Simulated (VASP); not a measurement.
Input of a VASP 6.6.1 run:

The input INCAR:

```
SYSTEM = HgS
ALGO = Fast ; EDIFF = 1E-7
ENCUT = 500 ; GGA = PE
ISIF = 2 ; ISMEAR = 0
LASPH = .TRUE. ; LCHARG = .TRUE.
LELF = .TRUE. ; LREAL = .FALSE.
LVHAR = .TRUE. ; LWAVE = .FALSE.
NBANDS = 20 ; NELM = 80
PREC = Accurate ; SIGMA = 0.02
```

File KPOINTS:

```
k-points
0
G
  4 4 4
  0 0 0
```

POSCAR

```
HgS
1.0
    0.0000000000      2.7907650000      2.7907650000
    2.7907650000      0.0000000000      2.7907650000
    2.7907650000      2.7907650000      0.0000000000
Hg S
1 1
Direct
    0.0000000000      0.0000000000      0.0000000000
    0.5000000000      0.5000000000      0.5000000000
```

Potentials or basis: VASP PAW PBE potentials, release 64 (Hg_sv_GW, S_GW).

Launch:

```bash
$ cat potpaw_PBE.64/Hg_sv_GW/POTCAR potpaw_PBE.64/S_GW/POTCAR > POTCAR
$ mpirun -np 1 vasp_std > vasp.out
```

Q: What does it give for the band gap on the k mesh?

A: None (metal or under the smearing width).

Q: Estimate the pressure.

A: -0.7 GPa.

Caveat: the k mesh is coarse (spacing up to 0.49 Å⁻¹), so the values aren't converged. The run has no spin-orbit coupling, so splittings on Hg are missing.

Timing: the PBE single point behind this (2 atoms in its input) needed 26 s of wall time on one MPI rank of Intel Xeon Platinum 8559C (Emerald Rapids). The host was shared, so the time is rough.
